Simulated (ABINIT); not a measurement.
**NbB2 in ABINIT: the effect of target pressure**

NbB2:

```
Nb B
1.0
     3.08600    0.00000    0.00000
    -1.54300    2.67255    0.00000
     0.00000    0.00000    3.30600
Nb B
1 2
Direct
  0.00000 0.00000 0.00000
  0.66667 0.33333 0.50000
  0.33333 0.66667 0.50000
```

Alike in all runs:

* Program: ABINIT 10.8.3 (patched build)
* Task: relaxation of cell and atoms
* Functional: PBEsol
* Potentials or basis: JTH PAW PBE v2.0
* Cutoff: 435 eV
* k mesh: 10 × 10 × 8
* Occupations: fermi-dirac, width 0.05 eV
* Spin: no spin polarisation

Each run relaxes the cell or the atoms first.

```tsv
target pressure	relaxed volume (Å³/atom)
0 GPa	9.10
10 GPa	?
20 GPa	8.58
```

Question: What does the run with target pressure 10 GPa give?

Answer: Relaxed volume 8.82 Å³/atom.

Caveats: the PAW data sets were made with another functional, which shifts forces and pressure a little; the atomic spheres overlap.

Time and hardware: 3 timed runs behind this (PBEsol cell relaxation; inputs of 3 atoms) took 60 to 66 s of wall time each, on one thread of Intel Xeon 6975P-C (Granite Rapids). Launch command: `abinit run.abi > log 2>&1`. The hosts were shared, so the times are rough.
